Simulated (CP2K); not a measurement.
Runs of CP2K 2026.2 on Au. Symmetry: Fm-3m, No. 225, cubic system. Conventional cell: a = 4.070 Å, b = 4.070 Å, c = 4.070 Å, α = 90.00°, β = 90.00°, γ = 90.00°. Au (site symmetry m-3m) has 12 Au at 2.88 Å as nearest neighbours. 

```csv
task,level,potentials or basis,cell,smearing,EPS_DEFAULT,k points reduced by the point group,NGRIDS,potentials,points a segment of the path (NPOINTS),gap on the mesh (eV),pressure (GPa),V0 of scaled cells (Å³/atom),relaxed volume (Å³/atom),B0 (GPa)
equation of state,PBEsol,POTENTIAL_UZH Au GTH-PBE-q11; TZVP-MOLOPT-PBE-GTH basis,as given,fermi-dirac 0.05 eV,1.0E-10,yes,4,Au GTH-PBE-q11 of POTENTIAL_UZH,-,-,-,(a),-,170
single point,PBEsol,POTENTIAL_UZH Au GTH-PBE-q11; TZVP-MOLOPT-PBE-GTH basis,as given,fermi-dirac 0.05 eV,1.0E-10,yes,4,Au GTH-PBE-q11 of POTENTIAL_UZH,-,none,8.8,-,-,-
band structure,PBEsol,POTENTIAL_UZH Au GTH-PBE-q11; TZVP-MOLOPT-PBE-GTH basis,as given,fermi-dirac 0.05 eV,1.0E-10,yes,5,Au GTH-PBE-q11 of POTENTIAL_UZH,10,none,8.8,-,-,-
relaxation of cell and atoms,PBEsol,POTENTIAL_UZH Au GTH-PBE-q11; TZVP-MOLOPT-PBE-GTH basis,relaxed,fermi-dirac 0.05 eV,1.0E-10,-,5,Au GTH-PBE-q11 of POTENTIAL_UZH,-,none,0.0,-,17.64,-
relaxation of cell and atoms,LDA,GTH_POTENTIALS Au GTH-PADE-q11; TZVP-MOLOPT-PBE-GTH basis,relaxed,fermi-dirac 0.05 eV,1.0E-10,-,4,Au GTH-PADE-q11 of GTH_POTENTIALS,-,none,0.0,-,17.06,-
equation of state,LDA,GTH_POTENTIALS Au GTH-PADE-q11; TZVP-MOLOPT-PBE-GTH basis,as given,fermi-dirac 0.0259 eV,1.0E-9,yes,4,Au GTH-PADE-q11 of GTH_POTENTIALS,-,-,-,(b),-,186
single point,PBEsol,POTENTIAL_UZH Au GTH-PBE-q11; TZVP-MOLOPT-PBE-GTH basis,cell strained at random at fixed volume,fermi-dirac 0.05 eV,1.0E-10,yes,5,Au GTH-PBE-q11 of POTENTIAL_UZH,-,none,9.0,-,-,-
```

Alike in all rows: no spin polarisation; k mesh 11 × 11 × 11.

Fill in the values left out.

(a) 17.64; (b) 17.07.

Caveats: with these potentials and basis sets, volumes of gold and of layered tellurides can stand 1.5 % and more from those of plane-wave programs; the basis of atomic orbitals isn't converged, which shifts pressures, moduli and gaps; the potentials were made for another functional, which shifts forces and pressure (some runs); the run breaks the cell's symmetry a little (some runs); spin-orbit coupling is left out, which moves the levels of the heavy elements (some runs).

A k mesh can miss the band edges, and the runs leave out spin-orbit coupling on Au.

A gap of «none» marks a metal or a gap under the smearing width.

Runs at the PBE level aren't shown here.

Wall time of the runs: PBEsol band structure, 1.8 min; PBEsol single point (2 runs), 1.7 to 3 min each; LDA cell relaxation, 5.9 min; PBEsol cell relaxation, 7.8 min; LDA equation of state, 8.4 min; PBEsol equation of state, 10 min. They ran on one thread of Arm Neoverse V2. The times give a sense of scale, and aren't a controlled comparison. The hosts were shared with other jobs.
